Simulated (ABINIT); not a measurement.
# TlBi2 (P6/mmm) in ABINIT: single point with LDA

Aim: the single point of TlBi2 with LDA.

Program: ABINIT 10.8.3 (patched build). These are calculated values, not measurements. Logs are shortened: lines on timing, memory, paths and dates and some standing lists are left out, and cuts for length are marked. The log counts tension as positive stress, the text compression.

### 1 Starting point

It takes space group P6/mmm (No. 191, hexagonal). The conventional cell has a = 5.709 Å, b = 5.709 Å, c = 3.394 Å, α = 90.00°, β = 90.00°, γ = 120.00°. Bi (site symmetry -6m2) has 5 Bi at 3.30 to 3.39 Å and 6 Tl at 3.71 Å as nearest neighbours. Tl (site symmetry 6/mmm) is surrounded by 2 Tl at 3.39 Å and 12 Bi at 3.71 Å.

The cell is a database's computed one.

### 2 Single point, LDA

run.abi reads:

```
pp_dirpath "./"
pseudos "Bi.LDA_PW-JTH.xml, Tl.LDA_PW-JTH.xml"

acell 5.7086645028 5.7086645028 3.39375558 Angstrom
rprim
     1.0000000000     0.0000000000     0.0000000000
    -0.5000000000     0.8660254038     0.0000000000
     0.0000000000     0.0000000000     1.0000000000
ntypat 2
znucl 83 81
natom 3
typat 1 1 2
xcart
    -0.0000000003     3.2958989876     1.6968777900
     2.8543322517     1.6479494935     1.6968777900
     0.0000000000     0.0000000000     0.0000000000 Angstrom

ecut 17.0
pawecutdg 34.0

kptopt 1
ngkpt 5 5 6
nshiftk 1
shiftk 0.0 0.0 0.0

ixc 7

nband 26
occopt 3
tsmear 0.05 eV

nstep 100
tolvrs 1.0e-9

iomode 3
prtwf 0
prtden 0
prteig 0
prtebands 0
```

Potentials or basis: JTH PAW LDA v2.0.

Launch:

```bash
$ abinit run.abi > log 2>&1
```

run.abo:

```text
.Version 10.8.3 of ABINIT
 Symmetries : space group P6/m m m (#191); Bravais hP (primitive hexag.)
================================================================================
 Values of the parameters that define the memory need of the present run
     intxc =       0    ionmov =       0      iscf =      17    lmnmax =      18
     lnmax =       6     mgfft =      45  mpssoang =       3    mqgrid =    3001
     natom =       3  nloc_mem =       2    nspden =       1   nspinor =       1
    nsppol =       1      nsym =      24    n1xccc =       1    ntypat =       2
    occopt =       3   xclevel =       1
       mpw =        2184          nfft =       48600          nkpt =          20
 PAW method is used; the additional fine FFT grid is defined by:
   mgfftf=        60    nfftf =    129600
================================================================================
================================================================================

--------------------------------------------------------------------------------
------------- Echo of variables that govern the present computation ------------
--------------------------------------------------------------------------------
 -outvars: echo values of preprocessed input variables --------
            acell      1.0787812455E+01  1.0787812455E+01  6.4132685845E+00 Bohr
              amu      2.08980370E+02  2.04383300E+02
             ecut      1.70000000E+01 Hartree
              ixc           7
         kptrlatt        5    0    0      0    5    0      0    0    6
          kptrlen      3.84796115E+01
            natom           3
            nband          26
            ngfft          45      45      24
          ngfftdg          60      60      36
             nkpt          20
            nstep         100
             nsym          24
           ntypat           2
           occopt           3
        pawecutdg      3.40000000E+01 Hartree
           prtden           0
        prtebands           0
           prteig           0
            prtwf           0
            rprim      1.0000000000E+00  0.0000000000E+00  0.0000000000E+00
                      -5.0000000000E-01  8.6602540380E-01  0.0000000000E+00
                       0.0000000000E+00  0.0000000000E+00  1.0000000000E+00
          spgroup         191
           tolvrs      1.00000000E-09
           tsmear      1.83746611E-03 Hartree
            typat      1  1  2
           useylm           1
           xangst     -1.0563151285E-16  3.2958989875E+00  1.6968777900E+00
                       2.8543322514E+00  1.6479494937E+00  1.6968777900E+00
                       0.0000000000E+00  0.0000000000E+00  0.0000000000E+00
            xcart     -1.9961462955E-16  6.2283464250E+00  3.2066342922E+00
                       5.3939062275E+00  3.1141732125E+00  3.2066342922E+00
                       0.0000000000E+00  0.0000000000E+00  0.0000000000E+00
             xred      3.3333333333E-01  6.6666666667E-01  5.0000000000E-01
                       6.6666666667E-01  3.3333333333E-01  5.0000000000E-01
                       0.0000000000E+00  0.0000000000E+00  0.0000000000E+00
            znucl       83.00000   81.00000

================================================================================

 chkinp: Checking input parameters for consistency.

================================================================================
== DATASET  1 ==================================================================

--- !DatasetInfo
iteration_state: {dtset: 1, }
dimensions: {natom: 3, nkpt: 20, mband: 26, nsppol: 1, nspinor: 1, nspden: 1, mpw: 2184, }
cutoff_energies: {ecut:  17.0, pawecutdg:  34.0, }
electrons: {nelect:   4.30000000E+01, charge:   0.00000000E+00, occopt:   3.00000000E+00, tsmear:   1.83746611E-03, }
meta: {optdriver: 0, ionmov: 0, optcell: 0, iscf: 17, paral_kgb: 0, }
...

 Exchange-correlation functional for the present dataset will be:
  LDA: Perdew-Wang 92 LSD fit to Ceperley-Alder data - ixc=7
  J.P.Perdew and Y.Wang, PRB 45, 13244 (1992)

 Real(R)+Recip(G) space primitive vectors, cartesian coordinates (Bohr,Bohr^-1):
 R(1)= 10.7878125  0.0000000  0.0000000  G(1)=  0.0926972  0.0535188  0.0000000
 R(2)= -5.3939062  9.3425196  0.0000000  G(2)=  0.0000000  0.1070375  0.0000000
 R(3)=  0.0000000  0.0000000  6.4132686  G(3)=  0.0000000  0.0000000  0.1559267
 Unit cell volume ucvol=  6.4636352E+02 bohr^3
 Angles (23,13,12)=  9.00000000E+01  9.00000000E+01  1.20000000E+02 degrees

 Coarse grid specifications (used for wave-functions):

 getcut: wavevector=  0.0000  0.0000  0.0000  ngfft=  45  45  24
         ecut(hartree)=     17.000   => boxcut(ratio)=   2.01624

 Fine grid specifications (used for densities):

 getcut: wavevector=  0.0000  0.0000  0.0000  ngfft=  60  60  36
[... 63 lines left out ...]
entropy   :   0.00000000E+00
fermie    :   2.43572338E-01
cartesian_stress_tensor: # hartree/bohr^3
- [  1.53861946E-04,   0.00000000E+00,   0.00000000E+00, ]
- [  0.00000000E+00,   1.53861946E-04,   0.00000000E+00, ]
- [  0.00000000E+00,   0.00000000E+00,   2.70433190E-04, ]
pressure_GPa:  -5.6700E+00
xred      :
- [  3.3333E-01,   6.6667E-01,   5.0000E-01, Bi]
- [  6.6667E-01,   3.3333E-01,   5.0000E-01, Bi]
- [  0.0000E+00,   0.0000E+00,   0.0000E+00, Tl]
cartesian_forces: # hartree/bohr
- [ -6.65601788E-29,   1.92142686E-29,  -0.00000000E+00, ]
- [  3.32800894E-29,  -3.84285372E-29,  -0.00000000E+00, ]
- [  3.32800894E-29,   1.92142686E-29,  -0.00000000E+00, ]
force_length_stats: {min:   3.84285372E-29, max:   6.92780306E-29, mean:   5.28475813E-29, }
...

 Integrated electronic density in atomic spheres:
 ------------------------------------------------
 Atom  Sphere_radius  Integrated_density
    1        2.41231         12.15743298
    2        2.41231         12.15743298
    3        2.41560         10.70873924

================================================================================

 ----iterations are completed or convergence reached----

 Mean square residual over all n,k,spin=   26.884E-07; max=  45.364E-05
 reduced coordinates (array xred) for    3 atoms
       0.333333333333      0.666666666667      0.500000000000
       0.666666666667      0.333333333333      0.500000000000
       0.000000000000      0.000000000000      0.000000000000
 rms dE/dt=  4.3971E-28; max dE/dt=  1.0771E-27; dE/dt below (all hartree)
    1       0.000000000000     -0.000000000000      0.000000000000
    2       0.000000000000      0.000000000000      0.000000000000
    3       0.000000000000      0.000000000000      0.000000000000

 cartesian coordinates (angstrom) at end:
    1     -0.00000000000000     3.29589898746406     1.69687779000000
    2      2.85433225140000     1.64794949373203     1.69687779000000
    3      0.00000000000000     0.00000000000000     0.00000000000000

 cartesian forces (hartree/bohr) at end:
    1     -0.00000000000000     0.00000000000000    -0.00000000000000
    2      0.00000000000000    -0.00000000000000    -0.00000000000000
    3      0.00000000000000     0.00000000000000    -0.00000000000000
 frms,max,avg= 3.1376769E-29 6.6560179E-29   0.000E+00  0.000E+00  0.000E+00 h/b

 cartesian forces (eV/Angstrom) at end:
    1     -0.00000000000000     0.00000000000000    -0.00000000000000
    2      0.00000000000000    -0.00000000000000    -0.00000000000000
    3      0.00000000000000     0.00000000000000    -0.00000000000000
 frms,max,avg= 1.6134583E-27 3.4226620E-27   0.000E+00  0.000E+00  0.000E+00 e/A
 length scales= 10.787812454984 10.787812454984  6.413268584471 bohr
              =  5.708664502800  5.708664502800  3.393755580000 angstroms
 Fermi (or HOMO) energy (hartree) =   0.24357   Average Vxc (hartree)=  -0.34630
 Eigenvalues (hartree) for nkpt=  20  k points:
 kpt#   1, nband= 26, wtk=  0.00667, kpt=  0.0000  0.0000  0.0000 (reduced coord)
  -0.59308   -0.58942   -0.58915   -0.58915   -0.58719   -0.58719   -0.58606   -0.58606
  -0.58537   -0.58537   -0.22463   -0.17957   -0.16920   -0.16920   -0.16380   -0.16380
  -0.11852    0.02422    0.13454    0.13454    0.18125    0.18125    0.32857    0.44097
   0.48467    0.48633
      occupation numbers for kpt#   1
   2.00000    2.00000    2.00000    2.00000    2.00000    2.00000    2.00000    2.00000
   2.00000    2.00000    2.00000    2.00000    2.00000    2.00000    2.00000    2.00000
   2.00000    2.00000    2.00000    2.00000    2.00000    2.00000    0.00000    0.00000
   0.00000    0.00000
 prteigrs : prtvol=0 or 1, do not print more k-points.

--- !EnergyTerms
iteration_state     : {dtset: 1, }
comment             : Components of total free energy in Hartree
kinetic             :  1.45441134919255E+01
hartree             :  5.17197786494899E+01
xc                  : -7.49194893744596E+00
Ewald energy        : -1.48456223179321E+02
psp_core            :  4.91240372861244E+00
local_psp           : -1.71079340119276E+02
PAW spherical_terms :  5.97081542026931E+01
internal            : -1.96143062163321E+02
'-kT*entropy'       : -2.69440381322979E-04
total_energy        : -1.96143331603703E+02
total_energy_eV     : -5.33733195584189E+03
...

--- !EnergyTermsDC
iteration_state     : {dtset: 1, }
comment             : '"Double-counting" decomposition of free energy'
band_energy         : -1.28034884676716E+01
Ewald energy        : -1.48456223179321E+02
psp_core            :  4.91240372861244E+00
xc_dc               : -5.10185729402828E+01
PAW spherical_terms :  1.12228266224100E+01
internal            : -1.96143054236253E+02
'-kT*entropy'       : -2.69440381322979E-04
total_energy_dc     : -1.96143323676634E+02
total_energy_dc_eV  : -5.33733174013536E+03
...

--- !EnergyTermsWithPAWCore
iteration_state     : {dtset: 1, }
comment             : 'Components of total free energy, including PAW core contributions'
Total energy        : -6.32740266492340E+04
Total energy DC     : -6.32740266413069E+04
Total energy (eV)   : -1.72177397849080E+06
Total energy DC (eV): -1.72177397827509E+06
...

 Cartesian components of stress tensor (hartree/bohr^3)
  sigma(1 1)=  1.53861946E-04  sigma(3 2)=  0.00000000E+00
  sigma(2 2)=  1.53861946E-04  sigma(3 1)=  0.00000000E+00
  sigma(3 3)=  2.70433190E-04  sigma(2 1)=  0.00000000E+00

-Cartesian components of stress tensor (GPa)         [Pressure= -5.6700E+00 GPa]
- sigma(1 1)=  4.52677474E+00  sigma(3 2)=  0.00000000E+00
- sigma(2 2)=  4.52677473E+00  sigma(3 1)=  0.00000000E+00
- sigma(3 3)=  7.95641915E+00  sigma(2 1)=  0.00000000E+00

== END DATASET(S) ==============================================================
================================================================================

 -outvars: echo values of variables after computation  --------
            acell      1.0787812455E+01  1.0787812455E+01  6.4132685845E+00 Bohr
           etotal     -1.9614332368E+02
            fcart     -6.6560178829E-29  1.9214268582E-29 -0.0000000000E+00
                       3.3280089414E-29 -3.8428537163E-29 -0.0000000000E+00
                       3.3280089414E-29  1.9214268582E-29 -0.0000000000E+00
            rprim      1.0000000000E+00  0.0000000000E+00  0.0000000000E+00
                      -5.0000000000E-01  8.6602540380E-01  0.0000000000E+00
                       0.0000000000E+00  0.0000000000E+00  1.0000000000E+00
           strten      1.5386194612E-04  1.5386194584E-04  2.7043319030E-04
                       0.0000000000E+00  0.0000000000E+00  0.0000000000E+00
           xangst     -1.0563151285E-16  3.2958989875E+00  1.6968777900E+00
                       2.8543322514E+00  1.6479494937E+00  1.6968777900E+00
                       0.0000000000E+00  0.0000000000E+00  0.0000000000E+00
             xred      3.3333333333E-01  6.6666666667E-01  5.0000000000E-01
                       6.6666666667E-01  3.3333333333E-01  5.0000000000E-01
                       0.0000000000E+00  0.0000000000E+00  0.0000000000E+00
 Calculation completed.
```

It took 46 s on 1 thread of Arm Neoverse V1, shared host; peak memory 0.13 GiB.

Results:

```
Free energy                                           : -5337.3317 eV
Band gap on the k mesh                                : none (metal or under the smearing width)
Valence electrons inside the program's atomic spheres : Bi 12.16; Tl 10.71
```

Levels at points of the mesh, in eV from the Fermi level:
```
           k point  band 19  band 20  band 21  band 22  band 23  band 24  band 25  band 26
(0.00, 0.00, 0.00)    -2.97    -2.97    -1.70    -1.70     2.31     5.37     6.56     6.61
(0.00, 0.00, 0.50)    -1.97    -1.64    -1.54    -1.54    -0.17     1.63     1.63     2.17
```

Caveat: the cutoff is too short for stress, so the log's stress isn't used; spin-orbit coupling is left out, which moves the levels of the heavy elements.
